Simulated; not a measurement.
The system is Cd2SeS.

```
CELL_PARAMETERS angstrom
4.29765 0.00000 0.00000
-2.14883 3.72188 0.00000
0.00000 0.00000 7.00787
ATOMIC_POSITIONS crystal
Cd 0.33333 0.66667 0.00964
Cd 0.00000 0.00000 0.49023
Se 0.33333 0.66667 0.62575
S 0.00000 0.00000 0.12238
```

The cell comes from a database or a generator and needn't be the stable form of this composition.

Base run:

- Program: an electronic-structure code
- Functional: r2SCAN
- Potentials or basis: built-in PAW
- Cutoff: 500 eV
- Density cutoff: 2000 eV
- k mesh: 12 × 12 × 4
- Occupations: fixed
- Spin: no spin polarisation

Its results: band gap on the k mesh 1.15 eV, direct; pressure -1.7 GPa; largest force 0.025 eV/Å.

Problem. After a change of settings the same cell gave: band gap on the k mesh 0.41 eV, direct; pressure -4.8 GPa; largest force 0.023 eV/Å. Which change was it?
A. functional from r2SCAN to PBEsol; cutoff from 500 eV to 420 eV; density cutoff from 2000 eV to 1680 eV; level from r2scan to pbesol
B. k mesh from 12 × 12 × 4 to 7 × 7 × 4; occupations from fixed to fermi-dirac, width 0.05 eV; potential files from those of the base run to others of the same set
C. functional from r2SCAN to LDA; cutoff from 500 eV to 420 eV; density cutoff from 2000 eV to 1680 eV; level from r2scan to lda

Solution. C.

Caveats: the PAW data sets come from PBE, with cores solved anew for the run's functional, which leaves a small shift of forces and pressure.

Not every run made on this cell is shown here.

Wall time of the runs with 4 atoms in the input: LDA band structure, 9.4 s on 2 threads; PBEsol band structure, 9.6 s on 2 threads; r2SCAN band structure (2 runs), 20 to 56 s each on 1 to 2 threads. They ran on AMD EPYC 7R13 (Zen 3) or Intel Xeon at 2.3 GHz. Each time covers all that its run computed. The hosts were shared, and the program was a development build.
